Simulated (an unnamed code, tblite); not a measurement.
TiCdO3: GFN1-xTB, run from Python

These are simulated results from tblite 0.8.0, not measurements. The cell began as a measured structure and was relaxed with r2SCAN in plane waves (unnamed code). All runs are without spin polarisation.

It is trigonal, R-3 (No. 148); a = 5.248 Å, c = 14.868 Å in the conventional setting, 11.82 Å³ an atom. Ti has 6 O at 1.88–2.09 Å; Cd has 6 O at 2.22–2.41 Å; O has 2 Ti at 1.88–2.09 Å and 2 Cd at 2.22–2.41 Å.

tblite solves periodic systems at the zone centre alone, so the script builds a cluster of 2×2×1 conventional cells (120 atoms), which folds in a coarse mesh of k points.

run.py reads:

```python
import json
from ase import Atoms
from ase.build import make_supercell
from ase.units import Bohr, GPa, Hartree
from tblite.interface import Calculator

atoms = Atoms(['Ti', 'Ti', 'Cd', 'Cd', 'O', 'O', 'O', 'O', 'O', 'O'],
              cell=[[2.62378743, 1.51484438, 4.95591872], [-2.62378743, 1.51484438, 4.95591872], [0.0, -3.02968876, 4.95591872]],
              scaled_positions=[[0.850573954, 0.850573954, 0.850573954], [0.149426046, 0.149426046, 0.149426046], [0.636878372, 0.636878372, 0.636878372], [0.363121628, 0.363121628, 0.363121628], [0.804366997, 0.036223293, 0.436943166], [0.036223293, 0.436943166, 0.804366997], [0.436943166, 0.804366997, 0.036223293], [0.195633003, 0.963776707, 0.563056834], [0.963776707, 0.563056834, 0.195633003], [0.563056834, 0.195633003, 0.963776707]],
              pbc=True)
cluster = make_supercell(atoms, [[0, 2, -2], [2, -2, 0], [-1, -1, -1]])
calc = Calculator('GFN1-xTB', cluster.numbers, cluster.positions / Bohr, lattice=cluster.cell[:] / Bohr, periodic=cluster.pbc)
calc.set('temperature', 0.02 / Hartree)
calc.set('max-iter', 150)
res = calc.singlepoint()
levels = res.get('orbital-energies') * Hartree
nv = round(res.get('orbital-occupations').sum() / 2)
cells = len(cluster) // len(atoms)
out = {'energy_per_cell': res.get('energy') * Hartree / cells, 'homo': levels[nv - 1], 'lumo': levels[nv],
       'stress': (-res.get('virial') * Hartree / cluster.get_volume() / GPa).tolist(), 'charges': res.get('charges')[:len(atoms)].tolist(), 'electrons': 2 * nv / cells}
json.dump(out, open('results.json', 'w'))
for key, value in out.items():
    print(key, value)
```

Command: `python run.py`.

Output:

```
------------------------------------------------------------
  cycle        total energy    energy error   density error
------------------------------------------------------------
      1     -300.2206491196  -2.9991182E+02   1.2852745E+00
      2     -164.4682307058   1.3575242E+02   3.0760035E+00
      3     -354.6621643207  -1.9019393E+02   7.7664230E-01
      4     -319.8338995647   3.4828265E+01   7.5945664E-01
      5     -358.5162677018  -3.8682368E+01   6.1604210E-01
      6     -388.6895942378  -3.0173327E+01   2.2308348E-01
      7     -388.7235899144  -3.3995677E-02   2.1843600E-01
      8     -389.8542025900  -1.1306127E+00   5.9448400E-02
      9     -389.9087330017  -5.4530412E-02   4.0138061E-02
     10     -389.9485576514  -3.9824650E-02   1.6374559E-02
     11     -389.9515172243  -2.9595729E-03   7.7656985E-03
     12     -389.9545846097  -3.0673854E-03   2.0853527E-03
     13     -389.9546996270  -1.1501732E-04   1.6087365E-03
     14     -389.9547513380  -5.1710999E-05   1.1648865E-03
     15     -389.9547936831  -4.2345135E-05   4.4089788E-04
     16     -389.9547977414  -4.0582374E-06   2.0119348E-04
     17     -389.9547985551  -8.1376891E-07   7.5593599E-05
     18     -389.9547987089  -1.5376679E-07   4.1609147E-05
     19     -389.9547987344  -2.5458860E-08   2.5749408E-05
     20     -389.9547987461  -1.1691384E-08   1.1008837E-05
------------------------------------------------------------

energy_per_cell -884.2675467277846
homo -18.21718783296608
lumo -17.42335531174739
stress [[-1.4657151355450957, -0.0013736928482855476, 1.3461475771284666e-05], [-0.0013736928482856224, -1.4673011330120247, -7.769653893298045e-06], [1.3461475771522633e-05, -7.769653894068698e-06, 2.807348762923228]]
charges [0.8014393224002211, 0.8014511983293162, 0.3073520858564276, 0.30723530314203495, -0.3695868932056976, -0.36958828714464076, -0.36957797989383856, -0.36960575017307695, -0.36960427960963704, -0.369608495512457]
electrons 48.0
```

The cycle table is in hartree for the whole cluster, and the lines after it are in eV (the energy for one cell). The printed stress is in GPa and positive in compression, and the pressure is its mean diagonal.

GFN1-xTB gives a gap of 0.79 eV. On the same cell, plane-wave PBE (unnamed code, 6×6×6 k points and the special points) gives a gap of 3.05 eV and r2SCAN a gap of 3.51 eV; on shared hosts these took about 23 and 52 core-seconds on the 10-atom cell. Semilocal gaps usually lie below measured ones. xTB was fitted to molecules, so gaps, charges and pressures of solids can be far off, and the gap also depends on the size of the cluster.

The same script was run on cells scaled at fixed shape and fractional coordinates:

| volume (Å³/atom) | energy (meV/atom) | pressure (GPa, positive in compression) | gap (eV) |
| --- | --- | --- | --- |
| 10.40 | 54.2 | 13.73 | 1.46 |
| 11.11 | 12.0 | 5.76 | 1.10 |
| 11.82 | 0.0 | -0.04 | 0.79 |
| 12.53 | 10.2 | -4.36 | 0.53 |
| 13.24 | 37.0 | -7.61 | 0.30 |

A Birch-Murnaghan fit puts the minimum at 11.81 Å³/atom, 0.1 % below the given cell, with a bulk modulus of 83.4 GPa at fixed shape.

xTB was fitted mostly to molecules, and a small cluster samples few k points, so gaps, pressures and kinks along a curve can be far from a solid's.

Spin-orbit coupling is left out.
